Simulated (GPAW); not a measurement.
AgPd, 2 atoms in the cell. The structure is trigonal, space group R-3m (No. 166). The conventional cell has a = 2.824 Å, b = 2.824 Å, c = 13.903 Å, α = 90.00°, β = 90.00°, γ = 120.00°. Ag (site symmetry -3m) is surrounded by 6 Ag at 2.82 Å and 6 Pd at 2.83 Å. Pd (site symmetry -3m) is surrounded by 6 Pd at 2.82 Å and 6 Ag at 2.83 Å. The cell comes from a database or a generator and needn't be the stable form of this composition.

| Item | Value |
| --- | --- |
| Program | GPAW 26.7.0 |
| Task | single point |
| Functional | PBE |
| Potentials or basis | GPAW PAW data sets (gpaw-data 1.2.1) |
| Cutoff | 450 eV |
| Basis | pw |
| k mesh | 9 × 9 × 9 |
| Occupations | fermi-dirac, width 0.05 eV |
| Spin | no spin polarisation |
| Maxiter | 120 |
| Convergence | default |

Potentials or basis: GPAW PAW data sets (gpaw-data 1.2.1), pw.

The run is started by

```console
$ OMP_NUM_THREADS=1 python run.py
```

Hardware: 1 thread of Arm Neoverse V2, with other jobs on the host.

Q: Estimate the wall time of this run.

A: It took 56 s on 1 thread of Arm Neoverse V2, with other jobs on the host, peak memory 0.2 GiB. Counts: scf iterations 9, plane waves 707, bands 30, k points 85.
